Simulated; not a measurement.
The cell is a 9-atom cell of SiO2 (P3_121) from a materials database; cell and atoms were relaxed with r2SCAN. It is trigonal, P3_121 (No. 152); conventional cell a = 4.920 Å, c = 5.415 Å, 12.61 Å³ an atom. Si is surrounded by 4 O at 1.61–1.62 Å; O is surrounded by 2 Si at 1.61–1.62 Å.

3 runs of the program on this cell differ in the functional (and in the settings that go with it). Levels are in eV from each run's valence top; v1 is the last filled band, c1 the first empty one.

Run A, mean stress 0.0 GPa (compression positive):
```
point     v2     v1     c1     c2
    Γ  -0.32  -0.32   8.55  12.02
    M  -0.29  -0.04  10.96  11.69
    K  -0.46   0.00  11.63  11.63
    A  -0.25  -0.10  10.59  10.59
```

Run B, mean stress +0.2 GPa (compression positive):
```
point     v2     v1     c1     c2
    Γ  -0.32  -0.32   7.79  11.23
    M  -0.28  -0.04  10.18  10.91
    K  -0.46   0.00  10.85  10.85
    A  -0.25  -0.10   9.81   9.81
```

Run C, mean stress -2.0 GPa (compression positive):
```
point     v2     v1    c1    c2
    Γ  -0.32  -0.32  5.71  8.99
    M  -0.27  -0.04  7.97  8.69
    K  -0.43   0.00  8.62  8.62
    A  -0.23  -0.08  7.65  7.65
```

Problem. Match the runs to LDA, HSE06, PBE0.

Solution. A is PBE0, B is HSE06, C is LDA. In order of the gap: LDA 5.71, HSE06 7.79, PBE0 8.55 eV.

Spin-unpolarised throughout; all numbers are computed.

The program warns that its thresholds are loose for a hybrid's stress.

The meshes of the hybrids are coarse, so their gaps aren't converged to the digits shown.

Cost: 6 timed runs behind this (inputs of 9 atoms) took 4.9 s to 1.9 min of wall time each (median 29 s), on 2 threads of AMD EPYC 7R13 (Zen 3), plus one NVIDIA H100 GPU for 2 of the runs. For example: LDA single point, 4.9 s on 2 threads; PBE relaxation, 26 s on 2 threads; r2SCAN relaxation, 33 s on 2 threads; HSE06 single point, 1.9 min on one NVIDIA H100 GPU, with 2 threads. Each time covers all that its run computed. The hosts were shared with other jobs. The program was a development build.
